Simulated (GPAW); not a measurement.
Here is a GPAW 26.7.0 calculation.

File run.py:

```python
from ase.dft.bandgap import bandgap
from ase.io import read, write
from gpaw import GPAW, PW
from gpaw.response.df import DielectricFunction

atoms = read('POSCAR')

calc = GPAW(mode=PW(400),
            xc='LDA',
            kpts={'size': (7, 7, 7), 'gamma': True},
            occupations={'name': 'fermi-dirac', 'width': 0.001},
            nbands=20,
            convergence={'density': 1e-06},
            maxiter=150,
            txt='gpaw.txt')
atoms.calc = calc
energy = atoms.get_potential_energy()
calc.write('gs.gpw')
write('result.traj', atoms)
print(f'Energy: {energy:.6f} eV')
print('Fermi level:', round(calc.get_fermi_level(), 4), 'eV')
print(f'Gap: {bandgap(calc)[0]:.4f} eV, direct: {bandgap(calc, direct=True)[0]:.4f} eV')

dense = calc.fixed_density(kpts={'size': (8, 8, 8), 'gamma': True},
                           nbands=55, convergence={'bands': 49, 'eigenstates': 1e-7},
                           update_fermi_level=True, txt='dense.txt')
dense.write('dense.gpw', mode='all')

df = DielectricFunction('dense.gpw', frequencies={'type': 'nonlinear', 'domega0': 0.05, 'omega2': 10},
                        eta=0.1, ecut=50, nbands=49, intraband=False, txt='df.txt')
for direction in ['x', 'z']:
    df.get_dielectric_function(xc='RPA', direction=direction, filename=f'df_{direction}.csv')
    e0, e = df.get_macroscopic_dielectric_constant(xc='RPA', direction=direction)
    print(f'{direction}: static eps {e0:.4f} without, {e:.4f} with local fields')
```

The input POSCAR:

```
GaSe
1.0
    1.8870902652      1.0895120726      8.7046986292
   -1.8870902652      1.0895120726      8.7046986292
    0.0000000000     -2.1790241452      8.7046986292
Se Ga
2 2
Direct
    0.5759746700      0.5759746700      0.5759746700
    0.7576723700      0.7576723700      0.7576723700
    0.9535395200      0.9535395200      0.9535395200
    0.0468134400      0.0468134400      0.0468134400
```

Potentials or basis: the program's PAW data sets (release 1.2.1) made for this functional, pw.

Run with:

```bash
$ OMP_NUM_THREADS=1 python run.py
```

(1) Estimate the band gap on the k mesh.

Results:

(1) 1.23 eV, indirect (least direct gap 1.25 eV).

Caveat: with so narrow a direct gap the onset needs a denser k mesh; the long-wavelength limit can be off by a per cent or two; spectra need much finer meshes, so this one isn't converged; independent-particle spectra lack excitons; the program warned that so skewed a cell can give wrong results.

Time and hardware: the GPAW run behind this (4 atoms in its input) took 13 min (wall time) on one thread of Arm Neoverse V1. The host was shared with other jobs, which can slow a run.
